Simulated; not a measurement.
**What DFT gives for Nb₂CS₂**

```
CELL_PARAMETERS angstrom
1.64956 2.85713 0.00000
-1.64956 2.85713 0.00000
0.00000 -1.90475 8.55348
ATOMIC_POSITIONS crystal
Nb 0.37400 0.37400 0.12200
Nb 0.62600 0.62600 0.87800
S 0.23000 0.23000 0.69000
S 0.77000 0.77000 0.31000
C 0.00000 0.00000 0.00000
```

The numbers come from plane-wave PAW DFT: r2SCAN, no spin polarisation, 500 eV, 9×9×9 Γ-centred k points, gaussian occupations (width 0.0116 eV). Nothing was relaxed.

Task: What happens at the Fermi level?

Result: It is a metal, with about 1 states/eV a cell as the mean within 0.25 eV of the Fermi level, mostly S p (44 %) and Nb d (43 %).

Task: Describe some of the short contacts.

Result: Nb–C at 2.17 Å: least valence density 0.62 e/Å³ and ELF 0.28 there. Nb–S at 2.49 Å: least valence density 0.50 e/Å³ and ELF 0.31 there. Both are smooth PAW fields, read partly inside the augmentation spheres.

Task: Give the Bader charges.

Result: Bader charges in e: Nb +1.75, C -1.87, S -0.82. In the mean Nb gives up most and C takes most.

Task: What does the stress say?

Result: The pressure is 11.7 GPa (compression positive), so with the atoms held at these fractions the cell would first expand; the forces are large, so a full relaxation may end otherwise. The principal stresses 7.1, 7.1, 20.9 GPa differ, so its shape would change too.

Origin: a database entry at a rescaled volume. Caveats: forces this large suggest misplaced atoms in the database entry; atoms or cell far from equilibrium.

Cost: the run behind this (5 atoms in its input) took 65 s of wall time on one thread (processor not recorded). The program was a development build.
